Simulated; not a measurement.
## Two states of NiF$_{2}$

```
Ni F
1.0
     4.68851    0.00000    0.00000
     0.00000    4.68851    0.00000
     0.00000    0.00000    3.10947
Ni F
2 4
Direct
  0.00000 0.00000 0.00000
  0.50000 0.50000 0.50000
  0.30120 0.30120 0.00000
  0.19880 0.80120 0.50000
  0.69880 0.69880 0.00000
  0.80120 0.19880 0.50000
```

Single point with r2SCAN, with U_eff = 2.92 eV on Ni d (all-electron-ortho-atomic projectors). Cutoff 500 eV, PAW datasets, 5×5×8 Γ-centred k mesh, gaussian filling (width 0.2399 eV).

State A: Ni1 up, Ni2 down (collinear spin). State B: Ni1 up, Ni2 up (collinear spin).

Q: Compare the two self-consistent states.

A: State A is lower by 5.8 meV an atom at zero smearing.

```json
{"state": "A", "free energy (meV/atom)": "0.0", "largest moment in a small sphere (μB)": "1.76", "net moment (μB/cell)": "0.00", "gap on mesh (eV)": "5.16", "pressure (GPa)": "-2.8", "largest force (eV/Å)": "0.18"}
{"state": "B", "free energy (meV/atom)": "5.8", "largest moment in a small sphere (μB)": "1.77", "net moment (μB/cell)": "4.00", "gap on mesh (eV)": "4.57", "pressure (GPa)": "-2.5", "largest force (eV/Å)": "0.20"}
```

Origin: a database entry at a rescaled volume. Caveats: wide smearing; gaps of Fe, Co and Ni magnets come out low on these datasets; an odd or shifted mesh can miss the band edges, so this level's true gap may be smaller.

Of two timed runs behind this (inputs of 6 atoms), the shorter needed 50 s of wall time and the longer 80 s, on one thread of Intel Xeon 6975P-C (Granite Rapids). Launch command: `dft run input.yaml --threads 1 --pin off --max-ram 2560MiB --backend cpu --events-out ev --progress --plain --runs-dir out`. The hosts were shared, so the times are rough. The program was a development build.
